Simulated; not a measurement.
## LiHg: levels along high-symmetry lines

```xyz
2
Lattice="3.2870 0.0000 0.0000 0.0000 3.2870 0.0000 0.0000 0.0000 3.2870" Properties=species:S:1:pos:R:3 pbc="T T T"
Li    0.0000    0.0000    0.0000
Hg    1.6435    1.6435    1.6435
```

Atom numbers follow the list: Li1, Hg2.

The conventional cell has a = 3.287 Å, b = 3.287 Å, c = 3.287 Å, α = 90.00°, β = 90.00°, γ = 90.00°. Around Li (atom 1) lie 8 Hg at 2.85 Å. Around Hg (atom 2) lie 8 Li at 2.85 Å.

The cell is COD entry 9008816, as deposited and not checked against the literature; nothing was relaxed.

No spin–orbit coupling, which matters for the heavy atoms here.

Theory: DFT, PBEsol, all-electron LAPW, scalar-relativistic.

Numerical set-up: a Γ-centred 12×12×12 k mesh, Fermi–Dirac smearing of 0.05 eV, basis error target 0.25 meV/atom, no spin polarisation.

Points in fractions of the reciprocal vectors of this cell: Γ (0, 0, 0), X (0, 0.5, 0), M (0.5, 0.5, 0), R (0.5, 0.5, 0.5). The path joins them by straight lines in the order Γ–X–M–Γ–R–X–R–M; legs that retrace an earlier one aren't tabulated. Energies are in eV from the Fermi level.

Question: Is there a gap?

Answer: none: with an odd electron count and no spin polarisation the bands can't all be full, a metal in this set-up (spin order or a larger cell could open a gap).

Question: List the levels between -8 and 5 eV at the symmetry points.

Answer: 
Γ: -7.93 (×2), -6.73 (×3)
X: -7.88, -7.81, -7.17 (×2), -6.69, -4.62, -2.52
M: -7.86, -7.65, -7.08 (×2), -6.29, -1.84, -1.10 (×2)
R: -7.82 (×3), -6.26 (×2), 1.06, 2.38 (×3)

The run behind this (2 atoms in its input) took 11 s of wall time on one thread of Intel Xeon 6975P-C (Granite Rapids), with a peak memory of 0.43 GiB. Command: `dft run input.yaml --threads 1 --pin off --max-ram 3072MiB --backend cpu --events-out ev --progress --plain --runs-dir out`. The host was shared, so the time is rough. The program was a development build.
